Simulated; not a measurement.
# How the vibrations of CaF$_{2}$ change with volume

All numbers below come from DFT PBEsol, scalar-relativistic, plane waves, PAW. Plane waves to 420 eV; Γ-centred k mesh 8×8×8; fixed occupations. No spin polarisation. Phonons by linear response, acoustic sum rule imposed.

Equilibrium structure at this level:
```
Ca F
1.0
     0.00000    2.71029    2.71029
     2.71029    0.00000    2.71029
     2.71029    2.71029    0.00000
Ca F
1 2
Direct
  0.00000 0.00000 0.00000
  0.25000 0.25000 0.25000
  0.75000 0.75000 0.75000
```

Cells at 0.98 and 1.02 times the equilibrium volume were relaxed in shape and atoms as far as symmetry leaves them free; γ = −d ln ν / d ln V, modes matched by rank.

Task: Give the optical frequencies at Γ without the LO field (cm⁻¹) at the three volumes and the mode Grüneisen parameters.

Result:
```csv
0.98 V,V,1.02 V,γ,degeneracy
263,249,235,2.76,3
329,319,309,1.61,3
```

Task: What pressures hold the two strained cells, and what bulk modulus follows?

Result: 1.82 GPa at 0.98 V and -1.64 GPa at 1.02 V, so B = −dP/d ln V ≈ 87 GPa.

Task: How does the gap respond?

Result: It is 7.37, 7.25 and 7.13 eV at 0.98, 1 and 1.02 V: dE_g/d ln V = -5.8 eV.

Task: And the dielectric constants (a third of the trace)?

Result: ε∞: 2.34, 2.32, 2.31; ε0: 7.6, 8.1, 8.6, in order of rising volume.

Wall time of the runs, where recorded: PBEsol single point (2 runs, 3 atoms), 1.3 s each on one thread of Arm Neoverse V1; PBEsol cell relaxation (3 atoms), 4.6 s on one thread of Intel Xeon Platinum 8259CL (Skylake/Cascade Lake); PBEsol phonon run (3 runs), 31 s each on one thread of Arm Neoverse V1. Each time covers all that its run computed. The hosts were shared, so the times are rough. The program was a development build.
